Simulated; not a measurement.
The calculation used an electronic-structure code, DFT PBE, scalar-relativistic, plane waves, PAW. Settings: cutoff 420 eV, Γ-centred meshes spaced at most about 0.3 Å⁻¹, and about 0.25 Å⁻¹ or finer for metals (2π included), Gaussian smearing. Collinear spin in cells that started with moments and kept them past the coarse steps, no spin elsewhere.

Temperature and zero-point effects are left out. Lower structures may exist.

Question: Order these relaxed structures of FeNiGe by energy, lowest first, with the energy over the lowest of them.
A.

Space group P4/mmm (No. 123). a = 3.341 Å, b = 3.341 Å, c = 4.450 Å, α = 90.00°, β = 90.00°, γ = 90.00°
| atom | site | symmetry | x | y | z |
| --- | --- | --- | --- | --- | --- |
| Fe | 1c | 4/mmm | 0.5000 | 0.5000 | 0.0000 |
| Ni | 1a | 4/mmm | 0.0000 | 0.0000 | 0.0000 |
| Ge | 1b | 4/mmm | 0.0000 | 0.0000 | 0.5000 |

B.

Space group P4/mmm (No. 123). a = 3.275 Å, b = 3.275 Å, c = 4.615 Å, α = 90.00°, β = 90.00°, γ = 90.00°
```csv
atom,site,symmetry,x,y,z
Fe,1a,4/mmm,0.0000,0.0000,0.0000
Ni,1b,4/mmm,0.0000,0.0000,0.5000
Ge,1c,4/mmm,0.5000,0.5000,0.0000
```

C.

Space group P6_3/mmc (No. 194). a = 4.080 Å, b = 4.080 Å, c = 5.099 Å, α = 90.00°, β = 90.00°, γ = 120.00°
| atom | site | symmetry | x | y | z |
| --- | --- | --- | --- | --- | --- |
| Fe | 2a | -3m. | 0.0000 | 0.0000 | 0.5000 |
| Ni | 2d | -6m2 | 0.6667 | 0.3333 | 0.2500 |
| Ge | 2c | -6m2 | 0.6667 | 0.3333 | 0.7500 |

Answer: C (0 meV/atom), A (624 meV/atom), B (881 meV/atom). Forms: C P6_3/mmc, moments up to 2.4 μB; A P4/mmm, moments up to 3.0 μB; B P4/mmm, moments up to 1.9 μB. Counting Ge atoms around Fe and Ni (those within 1.25 times the shortest such distance or 1.15 times the sum of covalent radii, 1.27 where that leaves under three; the shortest distance is added where it exceeds 1.18 times the sum of covalent radii): C has Fe 6, Ni 5; A has Fe 8 from 3.2 Å, Ni 2; B has Fe 4, Ni 8 from 3.3 Å.

Another magnetic order may lie lower. The P6_3/mmc cell at 12.3 Å³/atom was relaxed from a Materials Project cell. Cells relaxed within their symmetry can be saddle points. Some types were kept out of the candidates beforehand, so the set may lack a known form.

Timing: 3 of the runs behind this (PBE cell relaxation; inputs of 3 to 6 atoms) needed 3.9 to 6.2 min of wall time each, on one thread of Arm Neoverse V1. Launch command: `dft run input.yaml --threads 1 --pin off --max-ram 2560MiB --backend cpu --events-out ev --progress --plain --runs-dir out`. The hosts were shared, so the times are rough. The program was a development build.
